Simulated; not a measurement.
# HgO: the cost of one run

Computed with an electronic-structure code (DFT PBE+D3(BJ), scalar-relativistic, plane waves, PAW, unless a step's input says otherwise).

**1. The starting structure**

The structure is trigonal, space group P3_121 (No. 152). Conventional cell: a = 3.615 Å, b = 3.615 Å, c = 8.835 Å, α = 90.00°, β = 90.00°, γ = 120.00°. Hg (site symmetry 2) has 2 O at 2.06 Å as nearest neighbours. O (site symmetry 2) has 2 Hg at 2.06 Å as nearest neighbours.

Coordinates:

```cif
data_structure
_symmetry_space_group_name_H-M 'P3_121'
_symmetry_Int_Tables_number 152
_cell_length_a 3.6150
_cell_length_b 3.6150
_cell_length_c 8.8354
_cell_angle_alpha 90.000
_cell_angle_beta 90.000
_cell_angle_gamma 120.000
_cell_volume 99.99
loop_
_atom_site_label
_atom_site_type_symbol
_atom_site_symmetry_multiplicity
_atom_site_Wyckoff_symbol
_atom_site_fract_x
_atom_site_fract_y
_atom_site_fract_z
_atom_site_occupancy
Hg1 Hg 3 b 0.24027 0.24027 0.50000 1
O1 O 3 a 0.54061 0.54061 0.00000 1
```

Source of the structure: the Materials Project (structure only).

**2. Quick check of gap, pressure and forces**

The input, input.yaml:

```yaml
crystal:
  lattice:
    - [3.6149862609, 0.0, 0.0]
    - [-1.8074931305, 3.1306699363, 0.0]
    - [0.0, 0.0, 8.835367634]
  atoms:
    - { symbol: Hg, position: [0.2402723, 0.2402723, 0.5] }
    - { symbol: Hg, position: [0.0, 0.7597277, 0.16666667] }
    - { symbol: Hg, position: [0.7597277, 0.0, 0.83333333] }
    - { symbol: O, position: [0.54060644, 0.54060644, 0.0] }
    - { symbol: O, position: [0.0, 0.45939356, 0.66666667] }
    - { symbol: O, position: [0.45939356, 0.0, 0.33333333] }
basis:
  ecutwfc: 420
kpoints:
  mp_grid: { grid: [6, 6, 2] }
hamiltonian:
  xc: pbe
  dispersion: d3bj
scf:
  occupations: { method: gaussian, width: 0.1 }
output:
  forces: true
  stress: true
  eigenvalues: true
```

Launch:

```sh
> dft run input.yaml --threads 4 --pin off --max-ram 5120MiB --backend cpu --events-out ev --progress --plain --runs-dir out
```

**Question.** How long does this run take on 4 threads of Arm Neoverse V1, shared host, and how much memory does it need?

About 1.9 s, with a peak of 0.38 GiB.
